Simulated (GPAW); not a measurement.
This GPAW 26.7.0 run on ZrPbO3 needs a look.

The input run.py:

```python
import numpy as np
from ase.calculators.mixing import SumCalculator
from ase.dft.bandgap import bandgap
from ase.io import write
from ase.spacegroup import crystal
from dftd3.ase import DFTD3
from gpaw import GPAW, PW
from gpaw.xc import parametrizedxc

class ScaledMGGA(parametrizedxc.ParametrizedKernel):
    """Weighted sum of Libxc meta-GGA parts, named like '0.75_MGGA_X_..+1.0_MGGA_C_..'."""
    def __init__(self, name):
        super().__init__(name)
        self.type = 'MGGA'

    def calculate(self, e_g, n_sg, dedn_sg, sigma_xg, dedsigma_xg, tau_sg, dedtau_sg):
        e_g[:] = dedsigma_xg[:] = dedtau_sg[:] = 0.0
        for kernel, c in zip(self.kernels, self.coefs):
            e, v, s, t = [np.zeros_like(x) for x in [e_g, dedn_sg, dedsigma_xg, dedtau_sg]]
            kernel.calculate(e, n_sg, v, sigma_xg, s, tau_sg, t)
            e_g += c * e
            dedn_sg += c * v
            dedsigma_xg += c * s
            dedtau_sg += c * t

parametrizedxc.ParametrizedKernel = ScaledMGGA

# Pb 2a
# Zr 2b
# O 2a
# O 4e
atoms = crystal(['Pb', 'Zr', 'O', 'O'],
                basis=[[0.0, 0.0, 0.0],
                       [0.5, 0.5, 0.031],
                       [0.0, 0.5, 0.02],
                       [0.5, 0.26, 0.778]],
                spacegroup=38, setting=1,  # Amm2
                cellpar=[4.134, 5.89, 5.897, 90.0, 90.0, 90.0],
                primitive_cell=True)

calc = GPAW(mode=PW(650),
            xc={'name': '0.500_MGGA_X_R2SCAN+1.0_MGGA_C_R2SCAN', 'fraction': 0.5, 'omega': 0.0, 'backend': 'pw'},
            kpts={'size': (2, 2, 2), 'gamma': True},
            occupations={'name': 'fermi-dirac', 'width': 0.001},
            nbands=38,
            convergence={'density': 0.0001},
            symmetry={'point_group': False},
            maxiter=8,
            txt='gpaw.txt')
atoms.calc = SumCalculator([calc, DFTD3(method='r2scan50', damping='d3bj')])
energy = atoms.get_potential_energy()
calc.write('gs.gpw')
write('result.traj', atoms)
print(f'Energy: {energy:.6f} eV')
print('Fermi level:', round(calc.get_fermi_level(), 4), 'eV')
print(f'Gap: {bandgap(calc)[0]:.4f} eV, direct: {bandgap(calc, direct=True)[0]:.4f} eV')
```

Potentials or basis: GPAW PAW data sets (gpaw-data 1.2.1), pw.

Launch:

```sh
$ OMP_NUM_THREADS=1 python run.py
```

gpaw.txt:

```text
__  _  _
 | _ |_)|_||  |
 |__||  | ||/\| - 26.7.0

Input parameters:
  mode=PW(ecut=650.0),
  convergence={'density': 0.0001},
  kpts=MonkhorstPack(size=(2, 2, 2), gamma=True),
  maxiter=8,
  nbands=38,
  occupations=Occupations(name='fermi-dirac', width=0.001),
  symmetry=Symmetry(point_group=False),
  xc=XC(name='0.500_MGGA_X_R2SCAN+1.0_MGGA_C_R2SCAN', fraction=0.5, omega=0.0, backend='pw')

Diagonalizing LCAO Hamiltonian
Converting LCAO to pw mode

         O    Zr
               O
       Pb    O

Atoms  # Å, Bohr magnetons
|   | symbol |        x |        y |         z |    initial magnetic moments |
|---|--------|----------|----------|-----------|-----------------------------|
| 0 |      O | 2.067000 | 1.531400 | -1.309134 | ( 0.0000,  0.0000,  0.0000) |
| 1 |      O | 2.067000 | 4.358600 | -1.309134 | ( 0.0000,  0.0000,  0.0000) |
| 2 |     Pb | 0.000000 | 0.000000 |  0.000000 | ( 0.0000,  0.0000,  0.0000) |
| 3 |     Zr | 2.067000 | 2.945000 |  0.182807 | ( 0.0000,  0.0000,  0.0000) |
[... 120 lines left out ...]
    projectors
    | kind |    occ | energy [eV] | rcut [Å] |
    |------|--------|-------------|----------|
    |   4s |  2.000 |     -54.478 |    1.323 |
    |   5s |  2.000 |      -4.438 |    1.323 |
    |   4p |  6.000 |     -32.467 |    1.334 |
    |   5p |  0.000 |      -1.470 |    1.334 |
    |   4d |  2.000 |      -3.600 |    1.244 |
    |    d |        |      23.611 |    1.244 |

    Using partial waves for Zr as LCAO basis

Reference energy: -671290.591503  # eV

eigensolver:
  PPCG
  Converge bands: occupied
  niter=2

density mixing:
  MSR1-Mixer
  Pratt-step length: 0.05
  Maximum mixing coefficient: 0.75
  Old densities: 10
  SVD Regularization: 0.005
  Good broyden scale: 1.0
  Trust region scale: 1.0
  Backstep threshold: 4.0
  History deletion threshold: 6.0
  Fourier metric: weight=20.0, sigma=0.015

occupation numbers:
  Fermi-Dirac:
    width: 0.0010  # eV

poisson solver:
  ecut: 5200.0  # eV

xc functional:
  name: 0.500_MGGA_X_R2SCAN+1.0_MGGA_C_R2SCAN with 2 nearest neighbor stencil

convergence criteria:
- Maximum integral of absolute [dens]ity change: 0.0001 electrons / valence electron
- Maximum [total energy] change in last 3 cyles: 0.0005 eV / valence electron
- Maximum integral of absolute [eigenst]ate change: 4e-08 eV^2 / valence electron
maximum number of iterations: 8

IBZ(<points: 8, symmetries: 1>)
Occupied bands: 22
SCF iterations
|iter     | |      energy | eigst |  dens |
|---------|-|-------------|-------|-------|
|iter:   1| |-7137.035397 | +0.79 |       |
|iter:   2| |  -65.208936 | +0.03 | -0.58 |
```

**Question.** What happened, and what is wrong with the input?

**Answer.** The run was cut off at its time limit. The input holds a flaw that was put in on purpose: too few SCF iterations allowed.

Time and hardware: the GPAW run behind this (5 atoms in its input, 2 SCF iterations) was stopped at its time limit after 6.5 min of wall time on one thread of Arm Neoverse V1. The host was shared, so the time is rough.
